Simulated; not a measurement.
## PrS₂, single point

We look at PrS₂: a measured crystal structure (space group P2_1/c), with 12 atoms per cell. Source: COD entry 8103634, which need not be the ambient phase.

Computed with DFT, PBE+U, PAW, plane waves, scalar-relativistic.

Input file:

```yaml
crystal:
  lattice:
    - [8.07899787, 0.0, 0.0]
    - [0.0, 4.054, 0.0]
    - [-0.01125068, 0.0, 8.05799215]
  atoms:
    - { symbol: S, position: [0.6343, 0.2378, 0.12551] }
    - { symbol: S, position: [0.3657, 0.7378, 0.37449] }
    - { symbol: S, position: [0.3657, 0.7622, 0.87449] }
    - { symbol: S, position: [0.6343, 0.2622, 0.62551] }
    - { symbol: S, position: [0.99751, 0.1555, 0.39314] }
    - { symbol: S, position: [0.00249, 0.6555, 0.10686] }
    - { symbol: S, position: [0.00249, 0.8445, 0.60686] }
    - { symbol: S, position: [0.99751, 0.3445, 0.89314] }
    - { symbol: Pr, position: [0.27652, 0.21216, 0.12971], spin: 2.0 }
    - { symbol: Pr, position: [0.72348, 0.71216, 0.37029], spin: 2.0 }
    - { symbol: Pr, position: [0.72348, 0.78784, 0.87029], spin: 2.0 }
    - { symbol: Pr, position: [0.27652, 0.28784, 0.62971], spin: 2.0 }
magnetization:
  spin_polarized: true
hamiltonian:
  xc: pbe
  pseudopotentials: { kind: paw }
  hubbard: { sites: [{ species: Pr, l: f, u_eff: 5.7 }] }
basis:
  ecutwfc: 420
kpoints:
  mp_grid: { grid: [3, 5, 3] }
scf:
  occupations: { method: fermi_dirac, width: 0.03 }
  lower_state_search: "off"
  algorithm: density_mixing
  max_iter: 80
  mixing: { algorithm: broyden, beta: 0.3, preconditioner: local_kerker }
output:
  forces: true
  stress: true
```

The run was started with:
```sh
dft run input.yaml --threads 2 --pin off --max-ram 5120MiB --backend cpu --events-out ev --progress --plain --runs-dir out
```

What the program printed (shortened):

```
S: projections on atomic orbitals take those of the free atom [Ne] 3s2 3p4, of charge +0.00 (hamiltonian.pseudopotentials.projection_atoms); the dataset's partial waves leave at most 1.6e-7 of an orbital's norm unspanned inside its sphere
Pr: projections on atomic orbitals take those of the free atom [Kr 4d10] 4f3 5s2 5p6 5d0 6s2, of charge +0.00 (hamiltonian.pseudopotentials.projection_atoms); the dataset's partial waves leave at most 1.4e-3 of an orbital's norm unspanned inside its sphere
band count auto-derived: 83, from the close of a first SCF at 66 (N_el = 100.0; filled up to band 50; 66 by the electrons, moments and atoms)
Pseudopotentials: kind: paw
Pseudopotential: S, paw, valence charge 6, recommended cutoff 420 eV (normal), S.paw
Pseudopotential: Pr, paw, valence charge 13, recommended cutoff 420 eV (normal), Pr.paw
Functional definition: PBE
Crystal: 12 atoms, lattice volume = 263.917 Å³
Basis set: ecut = 420 eV, 5161 PW (Γ), exchange–correlation on 120×60×108 points (8 copies of the dense FFT grid, shifted against one another)
Bands: 66, of which v1, the nominal top of the filled ones, is band 50 counted from 1 (49 counted from 0)
Symmetry: 4 space group operations
Space group: P21/c (ITA 14), of the structure as read, at distance tolerance 6.4e-5 Å
Magnetic group: BNS 14.75 (UNI 82), of the structure as read, at distance tolerance 6.4e-5 Å
k-points: 15 of 45
Non-local potential: S, projectors of the file, l = 0: 2, l = 1: 2, l = 2: 2
Non-local potential: Pr, projectors of the file, l = 0: 3, l = 1: 2, l = 2: 2, l = 3: 3
Initial density: superposition of atomic densities (chi_scale 0.1, normalization cell, long waves kept (reshape's long-wave potential 0.19 eV rms))
Starting moments: Σ|m| = 8 μB on 4 of 12 sites
Initial wavefunctions: pseudopotential atomic-orbital guess
Functional: x = pbe(κ = 0.804, μ = 0.2195149727645171), c = pbe(β = 0.06672455060314922)
spin=Collinear: local-Kerker preconditioning applied to the charge; magnetization (m = ρ↑ − ρ↓) channel mixes plain (no charge-response kernel on spin).
SCF iter   1: F=—  HF=-34965.519633 eV  |F-HF|=—  |Δ(HF+E_count)|=         —  Δρ=2.43e-1 (↑2.43e-1 ↓8.34e-2)  dr2=2.09e2  dr2_m=5.81e1  M=14.939 μB ∫|m|=16.092 μB  β_m=1.00  ethr=3.10e-3  ⟨swp⟩=4.7  Hψ=7685  notcnv=0
SCF iter   2: F=—  HF=-34960.004242 eV  |F-HF|=—  |Δ(HF+E_count)|=    5.52e0  Δρ=1.74e-1 (↑1.74e-1 ↓2.66e-2)  dr2=7.76e1  dr2_m=1.96e1  M=4.428 μB ∫|m|=4.893 μB  β_m=0.30  ethr=3.10e-3  ⟨swp⟩=10.4  Hψ=13875  notcnv=0  defer=172  κ⁻¹=1.0e0(r=1)
SCF iter   3: F=—  HF=-34956.323667 eV  |F-HF|=—  |Δ(HF+E_count)|=    3.68e0  Δρ=3.20e-2 (↑3.20e-2 ↓2.11e-2)  dr2=2.75e0  dr2_m=7.62e-1  M=7.945 μB ∫|m|=8.989 μB  β_m=0.30  ethr=3.10e-3  ⟨swp⟩=14.0  Hψ=11001  notcnv=0  defer=221  κ⁻¹=6.1e-3(r=2)
SCF iter   4: F=—  HF=-34962.905425 eV  |F-HF|=—  |Δ(HF+E_count)|=    6.58e0  Δρ=1.95e-2 (↑1.95e-2 ↓1.42e-2)  dr2=9.85e-1  dr2_m=4.12e-1  M=8.022 μB ∫|m|=9.016 μB  β_m=1.00  ethr=2.75e-3  ⟨swp⟩=10.6  Hψ=7076  notcnv=0  defer=265  κ⁻¹=9.3e-4(r=3)
SCF iter   5: F=—  HF=-34967.132738 eV  |F-HF|=—  |Δ(HF+E_count)|=    4.23e0  Δρ=8.04e-3 (↑8.04e-3 ↓4.51e-3)  dr2=2.93e-1  dr2_m=1.93e-2  M=8.001 μB ∫|m|=8.734 μB  β_m=0.30  ethr=9.85e-4  ⟨swp⟩=9.1  Hψ=5269  notcnv=0  defer=263  κ⁻¹=5.1e-5(r=4)
SCF iter   6: F=—  HF=-34969.437733 eV  |F-HF|=—  |Δ(HF+E_count)|=    2.30e0  Δρ=4.33e-3 (↑4.33e-3 ↓1.90e-3)  dr2=2.72e-2  dr2_m=1.51e-2  M=8.000 μB ∫|m|=8.597 μB  β_m=1.20  ethr=2.93e-4  ⟨swp⟩=8.2  Hψ=5407  notcnv=0  defer=276
Mixer restart at iter 6: flushing history
spin-set hold released at iteration 6 (site moments contracting): the magnetisation degrees of freedom join the quasi-Newton model from the next iteration; the mixer history was flushed
SCF iter   7: F=—  HF=-34970.645540 eV  |F-HF|=—  |Δ(HF+E_count)|=    1.21e0  Δρ=2.78e-3 (↑2.78e-3 ↓1.81e-3)  dr2=2.06e-2  dr2_m=1.80e-3  M=8.000 μB ∫|m|=8.488 μB  β_m=1.20  ethr=2.72e-5  ⟨swp⟩=8.3  Hψ=5399  notcnv=0  defer=285  κ⁻¹=1.0e0(r=1)
SCF iter   8: F=—  HF=-34971.981787 eV  |F-HF|=—  |Δ(HF+E_count)|=    1.34e0  Δρ=1.98e-3 (↑1.98e-3 ↓1.91e-3)  dr2=1.43e-2  dr2_m=1.15e-3  M=8.000 μB ∫|m|=8.372 μB  β_m=1.20  ethr=2.06e-5  ⟨swp⟩=8.8  Hψ=5947  notcnv=0  defer=321  κ⁻¹=1.6e-2(r=2)
[... 60 iterations left out ...]
SCF iter  69: F=—  HF=-34972.391055 eV  |F-HF|=—  |Δ(HF+E_count)|=   2.80e-4  Δρ=1.19e-5 (↑1.19e-5 ↓5.28e-6)  dr2=1.41e-7  dr2_m=4.28e-8  M=8.000 μB ∫|m|=8.397 μB  β_m=1.20  ethr=1.00e-10  ⟨swp⟩=14.8  Hψ=13579  notcnv=0  κ⁻¹=1.5e-4(r=8)
SCF iter  70: F=—  HF=-34972.391355 eV  |F-HF|=—  |Δ(HF+E_count)|=   3.01e-4  Δρ=1.06e-5 (↑1.06e-5 ↓5.77e-6)  dr2=1.28e-7  dr2_m=3.32e-8  M=8.000 μB ∫|m|=8.396 μB  β_m=1.20  ethr=1.24e-10  ⟨swp⟩=5.9  Hψ=7078  notcnv=0  κ⁻¹=5.0e-5(r=8)
SCF iter  71: F=—  HF=-34972.391344 eV  |F-HF|=—  |Δ(HF+E_count)|=   1.07e-5  Δρ=1.05e-5 (↑1.05e-5 ↓5.85e-6)  dr2=1.27e-7  dr2_m=3.10e-8  M=8.000 μB ∫|m|=8.396 μB  β_m=1.20  ethr=1.24e-10  ⟨swp⟩=3.0  Hψ=3918  notcnv=0  κ⁻¹=1.7e-4(r=8)
SCF iter  72: F=—  HF=-34972.391340 eV  |F-HF|=—  |Δ(HF+E_count)|=   4.87e-6  Δρ=9.82e-6 (↑9.82e-6 ↓5.78e-6)  dr2=1.14e-7  dr2_m=2.36e-8  M=8.000 μB ∫|m|=8.397 μB  β_m=1.20  ethr=1.24e-10  ⟨swp⟩=3.1  Hψ=3589  notcnv=0  κ⁻¹=1.5e-4(r=8)
SCF iter  73: F=—  HF=-34972.391348 eV  |F-HF|=—  |Δ(HF+E_count)|=   8.13e-6  Δρ=9.00e-6 (↑9.00e-6 ↓5.57e-6)  dr2=1.06e-7  dr2_m=8.62e-9  M=8.000 μB ∫|m|=8.397 μB  β_m=1.20  ethr=1.14e-10  ⟨swp⟩=2.9  Hψ=3768  notcnv=0  κ⁻¹=2.0e-4(r=8)
SCF iter  74: F=—  HF=-34972.391386 eV  |F-HF|=—  |Δ(HF+E_count)|=   3.83e-5  Δρ=9.00e-6 (↑9.00e-6 ↓5.42e-6)  dr2=1.02e-7  dr2_m=8.55e-9  M=8.000 μB ∫|m|=8.397 μB  β_m=1.20  ethr=1.00e-10  ⟨swp⟩=14.2  Hψ=11577  notcnv=0  κ⁻¹=8.9e-5(r=8)
SCF iter  75: F=—  HF=-34972.391419 eV  |F-HF|=—  |Δ(HF+E_count)|=   3.31e-5  Δρ=1.26e-5 (↑1.26e-5 ↓5.52e-6)  dr2=1.66e-7  dr2_m=5.40e-8  M=8.000 μB ∫|m|=8.397 μB  β_m=1.20  ethr=1.00e-10  ⟨swp⟩=11.0  Hψ=11049  notcnv=0  κ⁻¹=5.1e-5(r=8)
SCF iter  76: F=—  HF=-34972.391313 eV  |F-HF|=—  |Δ(HF+E_count)|=   1.06e-4  Δρ=1.52e-5 (↑1.52e-5 ↓5.40e-6)  dr2=1.89e-7  dr2_m=1.01e-7  M=8.000 μB ∫|m|=8.397 μB  β_m=1.20  ethr=1.02e-10  ⟨swp⟩=7.0  Hψ=10736  notcnv=0  κ⁻¹=6.7e-4(r=8)
SCF iter  77: F=—  HF=-34972.391546 eV  |F-HF|=—  |Δ(HF+E_count)|=   2.32e-4  Δρ=9.32e-6 (↑9.32e-6 ↓5.93e-6)  dr2=1.20e-7  dr2_m=7.67e-9  M=8.000 μB ∫|m|=8.397 μB  β_m=1.20  ethr=1.02e-10  ⟨swp⟩=8.5  Hψ=12106  notcnv=0  κ⁻¹=6.7e-5(r=8)
SCF iter  78: F=—  HF=-34972.391832 eV  |F-HF|=—  |Δ(HF+E_count)|=   2.87e-4  Δρ=1.07e-5 (↑1.07e-5 ↓6.08e-6)  dr2=1.62e-7  dr2_m=2.57e-8  M=8.000 μB ∫|m|=8.397 μB  β_m=1.20  ethr=1.00e-10  ⟨swp⟩=16.0  Hψ=14076  notcnv=0  κ⁻¹=1.0e-4(r=8)
Error: did not converge after 78 iterations: onsite_residual = 6.31e-6 (threshold 1.00e-7), under the density mixer `broyden` [...]
```

Spin–orbit coupling is left out, so orbital moments of the f shell are missing. The cell's symmetry can hold the f shell in a filling that isn't the lowest. A static U favours moments and orbital order; the result depends on U and need not be the measured state. Only one magnetic start was run, with no search, so the state need not be the lowest.

The run took 3.8 min on 2 threads of Arm Neoverse V2 (shared host), peak memory 0.94 GiB.
